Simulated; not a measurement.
The system is VO2.

```
V O
1.0
     2.93298    0.00000    0.00000
     1.13605    7.27144    0.00000
     1.28528   -0.00142    7.30289
V O
4 8
Direct
  0.33290 0.81887 0.48142
  0.82639 0.51852 0.81947
  0.17361 0.48148 0.18053
  0.66710 0.18113 0.51858
  0.21481 0.63417 0.94617
  0.82400 0.94611 0.36633
  0.78519 0.36583 0.05383
  0.17600 0.05389 0.63367
  0.13002 0.29622 0.38050
  0.51860 0.62102 0.29371
  0.48140 0.37898 0.70629
  0.86998 0.70378 0.61950
```

The cell comes from a database or a generator and needn't be the stable form of this composition.

```yaml
Program: an electronic-structure code
Task: relaxation of cell and atoms
Functional: revPBE
Potentials_or_basis: built-in PAW
Cutoff: "420 eV (not typed: the program's choice for these potentials)"
k_mesh: 9 × 4 × 4
Occupations: fermi-dirac, width 0.05 eV
Spin: collinear spin, ferromagnetic start
Starting_moments: "[2.0, 2.0, 2.0, 2.0, 0.0, 0.0, 0.0, 0.0, 0.0, 0.0, 0.0, 0.0] μB"
```

At the start: volume 12.98 Å³/atom.

Problem. How do energy, volume and symmetry change on relaxing?

Solution. It ends after 11 steps and the volume is 12.42 Å³/atom (-4.3 %); space group I4/m (No. 87, to 0.05 Å); moment 4.00 μB per cell.

Step by step:
```tsv
step	energy change (eV)	largest force (eV/Å)	volume (Å³)
1	0.0000	0.5491	155.75
2	-0.1456	0.5404	153.25
3	-0.3298	0.4225	148.35
4	-0.4336	0.1988	150.40
5	-0.4611	0.1159	149.94
6	-0.4700	0.0347	149.31
7	-0.4700	0.0062	149.42
8	-0.4701	0.0007	149.41
9	-0.4550	0.0009	149.41
10	-0.4567	0.0056	149.07
11	-0.4553	0.0055	149.07
```

Final structure:
```cif
data_structure
_symmetry_space_group_name_H-M 'P 1'
_symmetry_Int_Tables_number 1
_cell_length_a 2.8660
_cell_length_b 7.3525
_cell_length_c 7.3531
_cell_angle_alpha 87.828
_cell_angle_beta 78.766
_cell_angle_gamma 78.768
_cell_volume 149.07
loop_
_atom_site_label
_atom_site_type_symbol
_atom_site_fract_x
_atom_site_fract_y
_atom_site_fract_z
_atom_site_occupancy
V1 V 0.36340 0.81410 0.45931 1
V2 V 0.82261 0.54072 0.81412 1
V3 V 0.17739 0.45928 0.18588 1
V4 V 0.63660 0.18590 0.54069 1
O1 O 0.20472 0.63921 0.95145 1
O2 O 0.84388 0.95142 0.36081 1
O3 O 0.79528 0.36079 0.04855 1
O4 O 0.15612 0.04858 0.63919 1
O5 O 0.16162 0.29512 0.38177 1
O6 O 0.54333 0.61820 0.29514 1
O7 O 0.45667 0.38180 0.70486 1
O8 O 0.83838 0.70488 0.61823 1
```

Caveat: the plane-wave basis is chosen anew once the cell has moved, so the energies of steps on either side of that aren't comparable; the pressure holds a Pulay correction of +0.6 GPa for the finite cutoff; the PAW data sets come from PBE, with cores solved anew for the run's functional, which leaves a small shift of forces and pressure.

The revPBE cell relaxation behind this (12 atoms in its input) took 13 min (wall time) on 4 threads of Intel Xeon at 2.5 GHz (Skylake/Cascade Lake), with a peak memory of 1.4 GiB. Command: `dft run input.yaml --threads 4 --pin off --max-ram 11264MiB --backend cpu --events-out ev --progress --plain --runs-dir out`. The host was shared with other jobs. The program was a development build.
